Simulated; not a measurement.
Input and command of a plane-wave DFT calculation:

```yaml
crystal:
  lattice:
    - [4.032, 0.0, 0.0]
    - [0.0, 4.032, 0.0]
    - [0.0, 0.0, 4.032]
  atoms:
    - { symbol: Sr, position: [-0.0526121117, -0.0526121117, -0.037202381] }
    - { symbol: Tl, position: [0.5, 0.5, 0.5] }
basis:
  ecutwfc: 420
kpoints:
  mp_grid: { grid: [12, 12, 12] }
hamiltonian:
  xc: pbesol
scf:
  occupations: { method: gaussian, width: 0.15 }
output:
  forces: true
  stress: true
  eigenvalues: true
```

```bash
dft run input.yaml --threads 1 --pin off --max-ram 2560MiB --backend cpu --events-out ev --progress --plain --runs-dir out
```

Processor: Arm Neoverse V1, 1 thread, on a host shared with other jobs.

How long does it run, and how much memory does it take?

About 52 s on 1 thread of Arm Neoverse V1, with other jobs on the host, peak memory 0.73 GiB. It solves 16 bands at 476 k points (the mesh reduced by symmetry) with about 1309 plane waves, in 6 SCF iterations.
